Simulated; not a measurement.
# NbIr: changes ranked by their effect on the pressure

```xyz
2
Lattice="2.8480 0.0000 0.0000 0.0000 2.8480 0.0000 0.0000 0.0000 3.8630" Properties=species:S:1:pos:R:3 pbc="T T T"
Nb    1.4240    1.4240    1.9315
Ir    0.0000    0.0000    0.0000
```

Atoms are numbered in the order listed.

The geometry is COD entry 2310164, unchecked; take it as a test cell.

Computed with DFT, PBE, all-electron LAPW, scalar-relativistic.

The runs use a Γ-centred 14×14×11 k mesh, Fermi–Dirac smearing of 0.08 eV, basis error target 0.25 meV/atom, no spin polarisation.

Spin–orbit coupling is off unless a change turns it on.

In this reference run the pressure is 6.8 GPa (positive in compression). Each change below is made alone, on the same k mesh, with fractional coordinates held unless an atom is moved; x, y and z are the Cartesian axes.

(1) One change shifts the pressure by +12.4 GPa. Which?
A. functional lda
B. functional pbesol
C. volume scaled by 1.03
D. x and y strained by -2 %, z held
E. volume scaled by 0.97
F. no relativity

Results:

(1) D. The others give: volume scaled by 0.97, +9.4 GPa; no relativity, +15.8 GPa; volume scaled by 1.03, -8.0 GPa; functional lda, -13.5 GPa; functional pbesol, -8.6 GPa.

Run times: 7 timed runs behind this (inputs of 2 atoms) needed 77 s to 2.4 min of wall time each (median 2.2 min), on one thread of Arm Neoverse V1 or Intel Xeon Platinum 8488C (Sapphire Rapids). The hosts were shared, so the times are rough. The program was a development build.
